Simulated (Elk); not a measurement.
**ErP: Fourier components of the all-electron density**

```
CELL_PARAMETERS angstrom
0.00000 2.80103 2.80103
2.80103 0.00000 2.80103
2.80103 2.80103 0.00000
ATOMIC_POSITIONS crystal
Er 0.00000 0.00000 0.00000
P 0.50000 0.50000 0.50000
```

Atom numbers follow the list: Er1, P2.

Structure from Materials Project entry mp-1144 (possibly hypothetical), not relaxed further.

Where the f shell is localised, expect the real compound to differ from this run without U.

Runs of this kind can end on a higher state of the open shell or of the magnetic order, so this needn't be the ground state of the method.

No spin–orbit coupling, which matters for the heavy atoms here.

The calculation used DFT, PBE, all-electron APW+lo, Dirac cores, scalar-relativistic bands (Elk 11.2.3 with local patches).

Settings: a Γ-centred 9×9×9 k mesh, Fermi–Dirac smearing of 0.0272 eV, R·Kmax = 8 on the mean sphere radius, lmax = 10, spin-polarised from start moments Er1 up, ending with a cell moment of 2.81 μB; Elk's stock basis has no local orbital for empty d or f shells, so empty levels can lie too high; no run of a second program bears this one out, and levels, gaps and moments can depend on Elk's basis and start.

|F| is in electrons for the cell listed above (2 atoms), for atoms at rest (no thermal factor, no anomalous dispersion); h k l refer to that cell's reciprocal vectors, one member of each set of equal d and |F|.

Question: List the first reflections with d and |F|.

Answer: 
| h k l | count | d (Å) | sin θ/λ (1/Å) | F modulus (e) |
| --- | --- | --- | --- | --- |
| 1 0 0 | 8 | 3.2344 | 0.155 | 48.28 |
| 1 0 1 | 6 | 2.8010 | 0.179 | 69.36 |
| 1 0 -1 | 12 | 1.9806 | 0.252 | 62.49 |
| 2 1 2 | 24 | 1.6891 | 0.296 | 41.79 |
| 0 2 0 | 8 | 1.6172 | 0.309 | 57.82 |
| 2 0 2 | 6 | 1.4005 | 0.357 | 54.45 |
| 1 3 1 | 24 | 1.2852 | 0.389 | 36.87 |
| 1 2 3 | 24 | 1.2527 | 0.399 | 51.47 |
| 3 3 2 | 24 | 1.1435 | 0.437 | 49.03 |
| 3 0 2 | 24 | 1.0781 | 0.464 | 33.50 |
| 3 0 0 | 8 | 1.0781 | 0.464 | 33.49 |
| 0 2 -2 | 12 | 0.9903 | 0.505 | 45.05 |

Question: What is F(000)?

Answer: The number of electrons in the cell, 83.

Timing: the Elk run behind this (2 atoms in its input) took 2.2 min (wall time) on one thread (processor not recorded).
